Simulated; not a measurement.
**Response of Li$_{2}$O to small distortions**

```xyz
3
Lattice="0.0000 2.3095 2.3095 2.3095 0.0000 2.3095 2.3095 2.3095 0.0000" Properties=species:S:1:pos:R:3 pbc="T T T"
Li    1.1547    1.1547    1.1547
Li    3.4642    3.4642    3.4642
O     0.0000    0.0000    0.0000
```

Atoms are numbered in the order listed.

The cell is COD entry 1011372, as deposited and not checked against the literature; nothing was relaxed.

Computed with an electronic-structure code, DFT, PBEsol, all-electron LAPW, scalar-relativistic.

The runs use a Γ-centred 9×9×9 k mesh, Fermi–Dirac smearing of 0.03 eV, basis error target 0.5 meV/atom, no spin polarisation.

The unchanged cell is at -2.13 GPa.

Semilocal functionals give too small gaps.

x, y and z are the Cartesian axes of the cell as listed; fractional coordinates follow a strain, and an engineering shear is twice the off-diagonal strain component.

(1) With this change (equal xy, yz and zx engineering shear strains of -2 %), what becomes of the energy and stress and gap?

(2) With this change (equal xy, yz and zx engineering shear strains of -1 %), what becomes of the energy and stress and gap?

(3) With this change (equal xy, yz and zx engineering shear strains of +1 %), what becomes of the energy and stress and gap?

(4) With this change (equal xy, yz and zx engineering shear strains of +2 %), what becomes of the energy and stress and gap?

Answers

(1) Energy change +2 meV/atom; stress change (xx, yy, zz, yz, xz, xy) 0.11, 0.11, 0.11, 1.12, 1.12, 1.12 GPa, compression positive; gap on the k mesh 4.93 → 4.89 eV.

(2) Energy change under 1 meV/atom; stress change (xx, yy, zz, yz, xz, xy) 0.03, 0.03, 0.03, 0.55, 0.55, 0.55 GPa, compression positive; gap on the k mesh 4.93 → 4.91 eV.

(3) Energy change under 1 meV/atom; stress change (xx, yy, zz, yz, xz, xy) 0.03, 0.03, 0.03, -0.53, -0.53, -0.53 GPa, compression positive; gap on the k mesh 4.93 → 4.92 eV.

(4) Energy change +2 meV/atom; stress change (xx, yy, zz, yz, xz, xy) 0.10, 0.10, 0.10, -1.03, -1.03, -1.03 GPa, compression positive; gap on the k mesh 4.93 → 4.91 eV.

Cost: 5 timed runs behind this (inputs of 3 atoms) took 6.7 to 13 s of wall time each (median 13 s), on one thread of Arm Neoverse V1 or Arm Neoverse V2. Launch command: `dft run input.yaml --threads 1 --pin off --max-ram 4096MiB --backend cpu --events-out ev --progress --plain --runs-dir out`. The hosts were shared, so the times are rough. The program was a development build.
